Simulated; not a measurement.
# CoO2 (P-3m1): one cell, many starting occupations (series 2), part 2 of 2

DFT+U has many self-consistent solutions. How far apart do the states of CoO2 (P-3m1) lie when only the starting occupations change? Cell and atoms stay fixed.

DFT PBE+U (U = 2 eV, J = 0.5 eV on Co d), plane waves, PAW.

### Step 4. Random orbitals: fully mixed, one electron more

input.yaml reads:

```yaml
crystal:
  lattice:
    - [2.82079825, 0.0, 0.0]
    - [-1.41039912, 2.44288294, 0.0]
    - [0.0, 0.0, 4.24030027]
  atoms:
    - { symbol: Co, position: [0.0, 0.0, 0.0], spin: 4.0 }
    - { symbol: O, position: [0.3333333333, 0.6666666667, 0.2] }
    - { symbol: O, position: [0.6666666667, 0.3333333333, 0.8] }
basis:
  ecutwfc: 420
  ecutrho_ratio: 4
kpoints:
  mp_grid: { grid: [8, 8, 5] }
hamiltonian:
  xc: pbe
  hubbard:
    sites:
      - { site: 0, l: d, u: 2.0, j: 0.5, starting_ns: [{ spin: up, occupation_matrix: s0up }, { spin: down, occupation_matrix: s0down }] }
    occupation_matrices:
      s0up:
        matrix:
          - [0.97, 0.0, 0.0, 0.0, 0.0]
          - [0.0, 0.97, 0.0, 0.0, 0.0]
          - [0.0, 0.0, 0.97, 0.0, 0.0]
          - [0.0, 0.0, 0.0, 0.97, 0.0]
          - [0.0, 0.0, 0.0, 0.0, 0.97]
      s0down:
        matrix:
          - [0.0234, -0.0329, -0.00681, -0.04368, 0.01361]
          - [-0.0329, 0.33802, 0.0658, 0.4222, -0.1316]
          - [-0.00681, 0.0658, 0.03361, 0.08735, -0.02723]
          - [-0.04368, 0.4222, 0.08735, 0.58051, -0.1747]
          - [0.01361, -0.1316, -0.02723, -0.1747, 0.07445]
    ns_hold: { iters: 12 }
scf:
  occupations: { method: gaussian, width: 0.05 }
  lower_state_search: "off"
  max_iter: 150
output:
  forces: true
  stress: true
  eigenvalues: true
  populations: true
  hubbard: { sites: [{ site: 0, l: d }] }
magnetization:
  spin_polarized: true
```

The typed matrices put 0.97 on the chosen orbitals and 0.02 on the others, and are held for 12 cycles.

Command:

```
$ dft run input.yaml --threads 2 --pin off --max-ram 3072MiB --backend cpu --events-out ev --progress --plain --runs-dir out
```

Output, cut to the lines that bear on the results:

```text
Warning: crystal.symmetry: narrowed to the stabiliser of the occupation matrices — unitary ops 12 → 2; lowered by the specified shell (site 0, l: d); largest admitted image defect 4.4e-16, smallest excluded 4.8e-1 — at a splitting's scale: the group the occupation matrices' own texture admits
Warning: RAYON_NUM_THREADS=2 ignored (pool sized by the plan → 2); use --threads N
Co: projections on atomic orbitals take those of the free atom [Ne] 3s2 3p6 3d7 4s2, of charge +0.00 (hamiltonian.pseudopotentials.projection_atoms); the dataset's partial waves leave at most 1.4e-6 of an orbital's norm unspanned inside its sphere
O: projections on atomic orbitals take those of the free atom [He] 2s2 2p4, of charge +0.00 (hamiltonian.pseudopotentials.projection_atoms); the dataset's partial waves leave at most 1.9e-8 of an orbital's norm unspanned inside its sphere
[...]
Pseudopotentials: kind: paw
Pseudopotential: Co, paw, valence charge 17, recommended cutoff 420 eV (normal), Co.paw
[...]
  P = ⅓ Tr σ = 17.7199 GPa (177.199 kbar)
--- Band table (eV; the first three rows and the last of 324) ---
[... band rows left out ...]
[...]
Occupation matrices written to <dir>
--- Löwdin populations: 3 sites ---
  site symbol       q [e]    m [muB]
     0     Co     15.7231     0.8522
     1      O      6.5840     0.0718
     2      O      6.5840     0.0718
  spilling = 0.003758 (of n_electrons = 29.000000)
--- Occupation matrices: 1 shell (run DFT+U table (all-electron-ortho-atomic); ε = 7.07e-3) ---
  Co0 d_3D: site group D3d (-3m)
  Co0 d_3D up     Tr n = 4.0101  λ = 0.516 0.531 0.985 0.987 0.991  [yz 0.41 Eg(1.00) | xz 0.39 Eg(1.00) | 3× z2 0.33 Eg(0.67)]
  Co0 d_3D dn     Tr n = 3.1557  λ = 0.296 0.442 0.500 0.951 0.967  [z2 0.72 A1g(0.72) | yz 0.44 Eg(1.00) | xy 0.52 Eg(0.99) | xz 0.35 Eg(0.73) | x2-y2 0.44 Eg(1.00)]
  specified occupation → Co0 d_3D up: matrix, ‖Δ‖_F = 0.6322, Tr Δ = +0.8399, displaced = 0.4730, d_λ = 0.6322; orbital distance = 0.0000
  specified occupation → Co0 d_3D dn: matrix, ‖Δ‖_F = 1.3093, Tr Δ = -2.1057, displaced = 1.3176, d_λ = 1.1625; orbital distance = 0.9792
  Tr n, λ and their labels are of the run-group-symmetrised matrices; stabiliser: 4 of 24 elements of G0×{1,Θ} (closed), max defect 6.3e-4 at τ = 1.5e-3
```

Run time: 23 s. Hardware: 2 threads of Arm Neoverse V1, shared host; peak memory 0.46 GiB.

Result: no gap, pressure 17.7 GPa, moments in spheres Co 0.80 μB, largest force component 1.63 eV/Å, 2 symmetry operations imposed. The program reports that the typed filling wasn't kept.

The shells' filling, with natural orbitals sorted by occupation:

| shell | channel | electrons | over 0.8 | 0.2 to 0.8 | under 0.2 |
| --- | --- | --- | --- | --- | --- |
| Co 3d (atom 1) | up | 4.01 | 3 | 2 | 0 |
| Co 3d (atom 1) | down | 3.16 | 2 | 3 | 0 |

### Step 5. Random orbitals: drawn by pairs, second filling

input.yaml reads:

```yaml
crystal:
  lattice:
    - [2.82079825, 0.0, 0.0]
    - [-1.41039912, 2.44288294, 0.0]
    - [0.0, 0.0, 4.24030027]
  atoms:
    - { symbol: Co, position: [0.0, 0.0, 0.0], spin: 1.0 }
    - { symbol: O, position: [0.3333333333, 0.6666666667, 0.2] }
    - { symbol: O, position: [0.6666666667, 0.3333333333, 0.8] }
basis:
  ecutwfc: 420
  ecutrho_ratio: 4
kpoints:
  mp_grid: { grid: [8, 8, 5] }
hamiltonian:
  xc: pbe
  hubbard:
    sites:
      - { site: 0, l: d, u: 2.0, j: 0.5, starting_ns: [{ spin: up, occupation_matrix: s0up }, { spin: down, occupation_matrix: s0down }] }
    occupation_matrices:
      s0up:
        matrix:
          - [0.97, 0.0, 0.0, 0.0, 0.0]
          - [0.0, 0.97, 0.0, 0.0, 0.0]
          - [0.0, 0.0, 0.02, 0.0, 0.0]
          - [0.0, 0.0, 0.0, 0.02, 0.0]
          - [0.0, 0.0, 0.0, 0.0, 0.97]
      s0down:
        matrix:
          - [0.73413, 0.41042, 0.0, 0.0, 0.0]
          - [0.41042, 0.25587, 0.0, 0.0, 0.0]
          - [0.0, 0.0, 0.73413, 0.41042, 0.0]
          - [0.0, 0.0, 0.41042, 0.25587, 0.0]
          - [0.0, 0.0, 0.0, 0.0, 0.02]
    ns_hold: until_converged
scf:
  occupations: { method: gaussian, width: 0.05 }
  lower_state_search: "off"
  max_iter: 150
output:
  forces: true
  stress: true
  eigenvalues: true
  populations: true
  hubbard: { sites: [{ site: 0, l: d }] }
magnetization:
  spin_polarized: true
```

The typed matrices put 0.97 on the chosen orbitals and 0.02 on the others, and are held until the SCF converges, then released.

Command:

```
$ dft run input.yaml --threads 2 --pin off --max-ram 3072MiB --backend cpu --events-out ev --progress --plain --runs-dir out
```

Output:

```text
Warning: crystal.symmetry: narrowed to the stabiliser of the occupation matrices — unitary ops 12 → 2; lowered by the specified shell (site 0, l: d); largest admitted image defect 4.4e-16, smallest excluded 7.1e-1 — at a splitting's scale: the group the occupation matrices' own texture admits
Warning: RAYON_NUM_THREADS=2 ignored (pool sized by the plan → 2); use --threads N
Co: projections on atomic orbitals take those of the free atom [Ne] 3s2 3p6 3d7 4s2, of charge +0.00 (hamiltonian.pseudopotentials.projection_atoms); the dataset's partial waves leave at most 1.4e-6 of an orbital's norm unspanned inside its sphere
O: projections on atomic orbitals take those of the free atom [He] 2s2 2p4, of charge +0.00 (hamiltonian.pseudopotentials.projection_atoms); the dataset's partial waves leave at most 1.9e-8 of an orbital's norm unspanned inside its sphere
[... 9 set-up lines as earlier in the session ...]
Crystal: 3 atoms, lattice volume = 29.219 Å³
Basis set: ecut = 420 eV, 579 PW (Γ), exchange–correlation on 40×40×60 points (8 copies of the dense FFT grid, shifted against one another)
Bands: 19, of which v1, the nominal top of the filled ones, is band 15 counted from 1 (14 counted from 0)
Symmetry: 2 space group operations
k-points: 162 of 320
[... 6 set-up lines as earlier in the session ...]
Starting moments: Σ|m| = 1 μB on 1 of 3 sites
[... 2 set-up lines as earlier in the session ...]
SCF iter   1: F=—  HF=-6259.052779 eV  |F-HF|=—  |Δ(HF+E_count)|=         —  Δρ=2.75e-1 (↑1.56e-1 ↓2.75e-1)  dr2=4.39e1  dr2_m=1.21e0  M=0.119 μB ∫|m|=0.299 μB  β_m=0.30  ethr=3.10e-3  ⟨swp⟩=5.6  Hψ=27147  notcnv=0
preconditioner: auto → none  [metal: Δε(μ)=0.008 eV  Ē_g=13.227 eV  σ=0.050 eV  W_gap=0.09  n_scr=8 (ndim 8)  ℏωp=31.5 eV  f_vac=0.066  D(μ)=1.35/eV (n_scr^D=8)  sad-step TF]
SCF iter   2: F=—  HF=-6256.953388 eV  |F-HF|=—  |Δ(HF+E_count)|=    2.10e0  Δρ=1.62e-1 (↑1.25e-1 ↓1.62e-1)  dr2=1.15e1  dr2_m=3.94e-1  M=1.000 μB ∫|m|=1.066 μB  β_m=1.00  ethr=3.10e-3  ⟨swp⟩=3.8  Hψ=17187  notcnv=0  defer=97
SCF iter   3: F=—  HF=-6255.412738 eV  |F-HF|=—  |Δ(HF+E_count)|=    1.54e0  Δρ=5.85e-2 (↑5.85e-2 ↓5.58e-2)  dr2=1.51e0  dr2_m=6.24e-3  M=1.000 μB ∫|m|=1.088 μB  β_m=0.30  ethr=3.10e-3  ⟨swp⟩=3.0  Hψ=15498  notcnv=0  defer=146
SCF iter   4: F=—  HF=-6255.411453 eV  |F-HF|=—  |Δ(HF+E_count)|=   1.29e-3  Δρ=2.27e-2 (↑1.59e-2 ↓2.27e-2)  dr2=1.79e-1  dr2_m=3.46e-2  M=0.994 μB ∫|m|=1.054 μB  β_m=0.30  ethr=3.10e-3  ⟨swp⟩=2.1  Hψ=12832  notcnv=0  defer=144
SCF iter   5: F=—  HF=-6255.472526 eV  |F-HF|=—  |Δ(HF+E_count)|=   6.11e-2  Δρ=1.69e-2 (↑1.69e-2 ↓1.54e-2)  dr2=1.83e-1  dr2_m=5.02e-3  M=1.000 μB ∫|m|=1.080 μB  β_m=1.00  ethr=6.19e-4  ⟨swp⟩=2.8  Hψ=10555  notcnv=0  defer=144
SCF iter   6: F=—  HF=-6255.498359 eV  |F-HF|=—  |Δ(HF+E_count)|=   2.58e-2  Δρ=7.96e-3 (↑7.96e-3 ↓6.06e-3)  dr2=4.20e-2  dr2_m=5.21e-4  M=1.000 μB ∫|m|=1.083 μB  β_m=0.30  ethr=6.19e-4  ⟨swp⟩=2.0  Hψ=9866  notcnv=0  defer=144
SCF iter   7: F=—  HF=-6255.508114 eV  |F-HF|=—  |Δ(HF+E_count)|=   9.76e-3  Δρ=3.01e-3 (↑3.01e-3 ↓1.41e-3)  dr2=2.66e-3  dr2_m=6.87e-4  M=1.000 μB ∫|m|=1.084 μB  β_m=0.30  ethr=1.45e-4  ⟨swp⟩=2.0  Hψ=7255  notcnv=0  defer=144
Mixer restart at iter 7: flushing history
spin-set hold released at iteration 7 (site moments contracting): the magnetisation degrees of freedom join the quasi-Newton model from the next iteration; the mixer history was flushed
SCF iter   8: F=—  HF=-6255.514690 eV  |F-HF|=—  |Δ(HF+E_count)|=   6.58e-3  Δρ=3.53e-3 (↑1.45e-3 ↓3.53e-3)  dr2=2.86e-3  dr2_m=7.54e-4  M=1.000 μB ∫|m|=1.084 μB  β_m=0.41  ethr=9.19e-6  ⟨swp⟩=2.0  Hψ=9801  notcnv=0  defer=144
SCF iter   9: F=—  HF=-6255.520314 eV  |F-HF|=—  |Δ(HF+E_count)|=   5.62e-3  Δρ=4.72e-3 (↑4.72e-3 ↓4.07e-3)  dr2=1.65e-2  dr2_m=2.38e-4  M=1.000 μB ∫|m|=1.089 μB  β_m=0.26  ethr=9.19e-6  ⟨swp⟩=2.0  Hψ=11724  notcnv=0  defer=144
[... 24 lines left out ...]
SCF iter  33: F=—  HF=-6257.389685 eV  |F-HF|=—  |Δ(HF+E_count)|=   1.54e-5  Δρ=1.20e-4 (↑7.65e-5 ↓1.20e-4)  dr2=3.07e-6  dr2_m=1.03e-6  M=1.000 μB ∫|m|=1.039 μB  β_m=0.92  ethr=1.33e-10  ⟨swp⟩=3.6  Hψ=16891  notcnv=0  defer=105
SCF iter  34: F=—  HF=-6257.389690 eV  |F-HF|=—  |Δ(HF+E_count)|=   5.24e-6  Δρ=7.77e-5 (↑5.26e-5 ↓7.77e-5)  dr2=1.71e-6  dr2_m=3.28e-7  M=1.000 μB ∫|m|=1.040 μB  β_m=0.87  ethr=1.33e-10  ⟨swp⟩=3.9  Hψ=17553  notcnv=0  defer=105
SCF iter  35: F=—  HF=-6257.389691 eV  |F-HF|=—  |Δ(HF+E_count)|=   7.80e-7  Δρ=5.42e-5 (↑1.61e-5 ↓5.42e-5)  dr2=6.11e-7  dr2_m=1.78e-7  M=1.000 μB ∫|m|=1.040 μB  β_m=0.94  ethr=1.33e-10  ⟨swp⟩=3.0  Hψ=13584  notcnv=0  defer=105
SCF iter  36: F=—  HF=-6257.389693 eV  |F-HF|=—  |Δ(HF+E_count)|=   1.47e-6  Δρ=3.05e-5 (↑2.47e-5 ↓3.05e-5)  dr2=1.76e-7  dr2_m=8.90e-8  M=1.000 μB ∫|m|=1.040 μB  β_m=0.97  ethr=1.33e-10  ⟨swp⟩=3.2  Hψ=14372  notcnv=0  defer=105
SCF iter  37: F=—  HF=-6257.389693 eV  |F-HF|=—  |Δ(HF+E_count)|=   7.90e-7  Δρ=7.78e-5 (↑3.64e-5 ↓7.78e-5)  dr2=2.50e-6  dr2_m=1.41e-7  M=1.000 μB ∫|m|=1.040 μB  β_m=0.80  ethr=1.33e-10  ⟨swp⟩=3.1  Hψ=13446  notcnv=0  defer=105  recentre
SCF iter  38: F=—  HF=-6257.389693 eV  |F-HF|=—  |Δ(HF+E_count)|=   1.96e-7  Δρ=2.46e-5 (↑2.15e-5 ↓2.46e-5)  dr2=3.30e-7  dr2_m=2.71e-8  M=1.000 μB ∫|m|=1.040 μB  β_m=0.80  ethr=1.33e-10  ⟨swp⟩=3.1  Hψ=12926  notcnv=0  defer=105
SCF iter  39: F=—  HF=-6257.389693 eV  |F-HF|=—  |Δ(HF+E_count)|=   8.31e-8  Δρ=2.32e-5 (↑9.50e-6 ↓2.32e-5)  dr2=2.13e-7  dr2_m=2.03e-8  M=1.000 μB ∫|m|=1.040 μB  β_m=0.83  ethr=1.33e-10  ⟨swp⟩=2.6  Hψ=11708  notcnv=0  defer=105
iter 40 did not close the SCF: its close was put off for a magnetic moment that had not settled (scf_convergence_deferred on its scf_iter line)
SCF iter  40: F=-6257.389693 eV  HF=-6257.389693 eV  |F-HF|=7.74e-9  |Δ(HF+E_count)|=   5.00e-8  Δρ=1.20e-5 (↑4.58e-6 ↓1.20e-5)  dr2=3.17e-8  dr2_m=7.12e-9  M=1.000 μB ∫|m|=1.040 μB  β_m=0.91  ethr=1.33e-10  ⟨swp⟩=4.0  Hψ=23401  notcnv=0
SCF iter  41: F=-6257.389693 eV  HF=-6257.389693 eV  |F-HF|=6.73e-11  |Δ(HF+E_count)|=   1.02e-7  Δρ=5.63e-6 (↑3.36e-6 ↓5.63e-6)  dr2=7.87e-9  dr2_m=1.80e-9  M=1.000 μB ∫|m|=1.040 μB  ethr=1.09e-10  ⟨swp⟩=2.2  Hψ=21462  notcnv=0
WARN: hamiltonian.hubbard: on 2 of 2 specified blocks the occupation matrix of this SCF's result fails the test of the specified filling. At site 0 ↑ (sites count from 0 in the list of atoms of the cell that this SCF solves) the least filled combination of the orbitals specified full has occupation 0.527, and the fullest combination of the orbitals specified empty has occupation 0.987; the filling counts as kept where the first is at least 0.75 and exceeds the second by more than 0.25. The same holds at site 0 ↓. The state of this SCF's result may not hold the specified filling, though these bounds can also misjudge a state that does. This warning does not say which state is lower in energy, or whether the specified filling is a self-consistent state at all; see hamiltonian.hubbard.sites[].starting_ns, Limitations, and scf.initial_density.shell_occupations in the input reference
SCF 1 converged in 41 iterations: F = -6257.389693 eV  dr2 = 7.87e-9
SCF converged after 41 iterations
Magnetization: 1.0000 μB (15.0000 up, 14.0000 down)
Absolute magnetization: 1.0420 μB (∫|ρ↑−ρ↓|, with the PAW one-centre terms)
Spin contamination: 0.0163 ħ² per cell (⟨S²⟩ above its minimum at these occupations)
Per-site moments (μB) at R_I (Å): [(0.8003621811435413, 0.7574186091502266), (0.04818558278905315, 0.7574186091502266), (0.04818558278905311, 0.7574186091502266)]
Free energy (F): -6257.389693 eV
Harris-Foulkes:  -6257.389693 eV  (|F-HF|=6.73e-11)
Internal energy: -6257.388749 eV  (E = F + TS)
E sigma→0 (E₀):  -6257.389221 eV
Entropy (-TS):   -0.000945 eV (-0.315 meV/atom)
Fermi energy:    8.794044 eV
--- Per-component energies (eV) ---
  E_band       = -423.769373
  E_kinetic    = 801.353034
  E_local      = -4959.375894  (includes V_loc(G=0)·N_el)
  E_nonlocal   = 544.087772
  E_hartree    = 2065.786128
  E_xc         = -306.018681
  E_vxc        = -392.826233  (∫ρ·V_xc dr)
  E_hubbard    = 0.934393  (on-site DFT+U / exact-exchange correction)
  E_vhub       = -3.505560  (the Hubbard potential's part of the band-sum identity)
  E_paw        = -1823.253014  (= ΣΔE_a)
  E_vpaw       = -545.076072  (= ΣTr[D̂ρ^β])
  E_aug_tail   = 0.004828  (compensation charges beyond the density's cutoff)
  E_ewald      = -2580.907314
  E_smearing   = -0.000945  (= −TS)
  E_closure    = -0.000000  (closes the sum)
  Σ components = -6257.389693   (vs F -6257.389693, Δ=0.00e0)
--- DFT+U+J on-site energies (Liechtenstein; fll double counting; per corrected site; eV) ---
  site 0 (l=d): U=2.0000  J=0.5000  Tr N=7.1658  E_int=40.398871  E_dc=39.464477  E_U=0.934393
--- Specified on-site occupations, and those of the state reported ---
  electrons in the specified blocks: 4.9500 specified, 7.1658 found
  site 0 (l=d) ↑: largest change of an orbital's occupation 0.9672; electrons 2.9500 specified, 4.0102 found; spectral distance 0.7129
  site 0 (l=d) ↓: largest change of an orbital's occupation 0.9354; electrons 2.0000 specified, 3.1556 found; spectral distance 0.6963
--- Forces (eV/Å), atoms counted from 1 ---
  atom   1  Co     0.00000000     0.00000000     0.00000000
  atom   2  O     -0.19168003     0.11048876     1.63108394
  atom   3  O      0.19168003    -0.11048876    -1.63108394
  max |Σ_I F_I| component: 0.00e0 eV/Å
--- Stress (GPa, compression-positive) ---
       14.364888       4.785706      -1.863001
        4.785733      19.882412       1.073601
       -1.862728       1.073211      18.922837
  P = ⅓ Tr σ = 17.7234 GPa (177.234 kbar)
--- Band table (eV; the first three rows and the last of 324) ---
  k-point 0 ↑: bands = ["-87.6180", "-51.1093", "-50.9655", "-50.4103", "-11.5185", "-8.3333", "1.9733", "2.4224", "2.4655", "5.7342", "6.2884", "7.4217", "7.4601", "7.8912", "7.9429", "11.6034", "11.6795", "16.7161", "19.8912"]
  k-point 1 ↑: bands = ["-87.6180", "-51.1093", "-50.9656", "-50.4103", "-11.4639", "-8.4415", "2.1900", "2.4715", "2.4721", "5.7376", "6.2847", "7.2223", "7.3998", "7.4378", "8.2408", "11.6285", "11.7046", "17.2363", "19.9058"]
  k-point 2 ↑: bands = ["-87.6180", "-51.1093", "-50.9656", "-50.4103", "-11.3683", "-8.6210", "2.3583", "2.4830", "2.8089", "5.7652", "6.2790", "6.4471", "7.3650", "7.4030", "8.3378", "11.6688", "11.7449", "18.3405", "19.7222"]
  k-point 161 ↓: bands = ["-86.5578", "-50.0845", "-49.7787", "-49.6338", "-9.2770", "-9.2159", "1.5665", "3.7125", "3.9327", "5.5254", "5.5367", "7.1832", "7.3696", "7.6020", "8.8800", "11.2391", "11.9816", "20.4566", "22.4336"]
Occupation matrices written to <dir>
--- Löwdin populations: 3 sites ---
  site symbol       q [e]    m [muB]
     0     Co     15.7231     0.8523
     1      O      6.5840     0.0718
     2      O      6.5840     0.0718
  spilling = 0.003758 (of n_electrons = 29.000000)
--- Occupation matrices: 1 shell (run DFT+U table (all-electron-ortho-atomic); ε = 9.30e-3) ---
  Co0 d_3D: site group D3d (-3m)
  Co0 d_3D up     Tr n = 4.0102  λ = 0.516 0.531 0.985 0.987 0.991  [yz 0.41 Eg(1.00) | xz 0.39 Eg(1.00) | 3× z2 0.33 Eg(0.67)]
  Co0 d_3D dn     Tr n = 3.1556  λ = 0.296 0.442 0.500 0.951 0.967  [z2 0.72 A1g(0.72) | yz 0.44 Eg(1.00) | xy 0.52 Eg(0.99) | xz 0.35 Eg(0.73) | x2-y2 0.44 Eg(1.00)]
  specified occupation → Co0 d_3D up: matrix, ‖Δ‖_F = 1.1758, Tr Δ = -1.0602, displaced = 0.9730, d_λ = 0.7129; orbital distance = 1.4142
  specified occupation → Co0 d_3D dn: matrix, ‖Δ‖_F = 1.3719, Tr Δ = -1.1556, displaced = 1.4351, d_λ = 0.6963; orbital distance = 1.6517
  Tr n, λ and their labels are of the run-group-symmetrised matrices; stabiliser: 4 of 24 elements of G0×{1,Θ} (closed), max defect 6.3e-4 at τ = 2.0e-3
```

Wall time 30 s (2 threads of Arm Neoverse V1, shared host); peak memory 0.45 GiB.

It ends with no gap, pressure 17.7 GPa, moments in spheres Co 0.80 μB, largest force component 1.63 eV/Å, 2 symmetry operations imposed. The program reports that the typed filling wasn't kept.

How the shells are filled (orbitals counted by the eigenvalues of the occupation matrices):

| shell | channel | electrons | over 0.8 | 0.2 to 0.8 | under 0.2 |
| --- | --- | --- | --- | --- | --- |
| Co 3d (atom 1) | up | 4.01 | 3 | 2 | 0 |
| Co 3d (atom 1) | down | 3.16 | 2 | 3 | 0 |

### Step 6. Results

The summary covers parts 1 to 2.

Energies count from the lowest free state and have the smearing extrapolated to zero.

| start | energy (meV/atom) | gap (eV) | pressure (GPa) | largest moment (μB) | SCF cycles | time |
| --- | --- | --- | --- | --- | --- | --- |
| random orbitals: drawn by pairs, second filling | 0.0 | metal | 17.7 | 0.80 | 41 | 30 s |
| random orbitals: fully mixed, one electron more | 0.0 | metal | 17.7 | 0.80 | 32 | 23 s |
| random orbitals: single harmonics, second filling | 5.3 | 0.06 | 19.5 | 0.86 | 33 | 13 s |
| from atoms, symmetry kept, no search (earlier series) | 5.5 | metal | 14.6 | 0.62 | 20 | 4.5 s |
| random orbitals: fully mixed, first filling | 5.5 | metal | 14.6 | 0.62 | 25 | 5.3 s |

The 5 free runs end at 2 energies more than 1 meV/atom apart (states closer than that can still differ), spread over 5 meV/atom; the lowest came from «random orbitals: drawn by pairs, second filling» and 1 more start. The plain start from atoms with symmetry kept ends 5 meV/atom above the lowest. Forces are 1.5 eV/Å or more in the runs compared: the fixed geometry is far from relaxed. The lowest state found need not be the ground state, and the geometry wasn't relaxed for any of them.
